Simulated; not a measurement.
**Ti₂Ga: how the axes shrink under pressure**

Ti₂Ga, P6_3/mmc, a = 4.475 Å, c = 5.386 Å. The structure is a COD entry; whether it is the stable form wasn't checked. The program: PBEsol, PAW, 420 eV, Γ-centred 12×12×8 mesh on 6 atoms, Gaussian smearing 0.10 eV; no spin polarisation. Cell and atoms are relaxed at each pressure, and no other structure is tried, so the rows at high pressure may lie past a change of phase. y = 100 ln(c/c0) with c0 = 5.3864 Å, so nearly a change in per cent. The pressures are the targets, met within 0.03 GPa.

| P (GPa) | y | 100 ln(a/a0) |
| --- | --- | --- |
| -3.0 | ? | ? |
| 0.0 | 0.00 | 0.00 |
| 3.0 | -0.82 | -0.68 |
| 8.0 | -2.08 | -1.70 |
| 15.0 | -3.60 | -2.94 |
| 30.0 | -6.29 | -5.12 |
| 60.0 | -10.16 | -8.40 |

Question: Fit y = c1 P + c2 P² to the other rows, give the linear compressibility along c, and predict the missing y.

Answer: Least squares on the rows shown. y = −0.2579 P + 0.001481 P². The linear compressibility along c is −c1/100 = 2.58 per TPa, against 2.09 along a from the same fit to the last column (its missing entry is 0.75): the crystal is softer along c at low pressure. The runs next to zero pressure give 2.89 and 2.39, so a parabola over the whole range misstates the start. With a term in P³ added, the coefficient of P becomes -0.2800, 9 % more, which shows how far this figure hangs on the form. At P = -3.0 the fit asked for gives 0.79. The run gave 0.91, so the fit is 0.12 too low, within twice the rms miss on the fitted rows (0.08).

Timing: 7 of the runs behind this (inputs of 6 atoms) took 80 s to 4 min of wall time each (median 87 s), on one thread of Arm Neoverse V1 or Arm Neoverse V2. Of these: PBEsol cell relaxation, 4 min. Launch command: `dft run input.yaml --threads 1 --pin off --max-ram 2560MiB --backend cpu --events-out ev --progress --plain --runs-dir out`. The hosts were shared with other jobs. The program was a development build.
